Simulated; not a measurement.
The system is LaTe.

```xyz
2
Lattice="0.0000 3.2180 3.2180 3.2180 0.0000 3.2180 3.2180 3.2180 0.0000" Properties=species:S:1:pos:R:3 pbc="T T T"
La    0.0000    0.0000    0.0000
Te    3.2180    3.2180    3.2180
```

Base run:

```yaml
Program: an electronic-structure code
Functional: r2SCAN
Potentials_or_basis: built-in PAW
Cutoff: 500 eV
Density_cutoff: 2000 eV
k_mesh: 7 × 7 × 7
Occupations: fermi-dirac, width 0.05 eV
Spin: no spin polarisation
```

Its results: band gap on the k mesh none (metal or under the smearing width); pressure 1.7 GPa.

Task: The run is repeated on the same cell with these changes: potentials or basis from built-in PAW to JTH PAW; cutoff from 500 eV to 840 eV; density cutoff from 2000 eV to 3360 eV; valence electrons from 27 to 17; dispersion from none to D4. What comes out?

Result: Band gap on the k mesh none (metal or under the smearing width); pressure 1.1 GPa.

Caveats: the magnetic or orbital state may not be the lowest; the PAW data sets come from PBE, with cores solved anew for the run's functional, which leaves a small shift of forces and pressure (some runs); pairwise dispersion overbinds metals, which lowers pressure and volume (some runs).

Not every run made on this cell is shown here.

Timing: of two timed runs behind this (inputs of 2 atoms), the shorter took 7 s of wall time and the longer 11 s, on 1 to 2 threads of Arm Neoverse V2. Among them: r2SCAN band structure, 7 s on 2 threads. The hosts were shared, so the times are rough. The program was a development build.
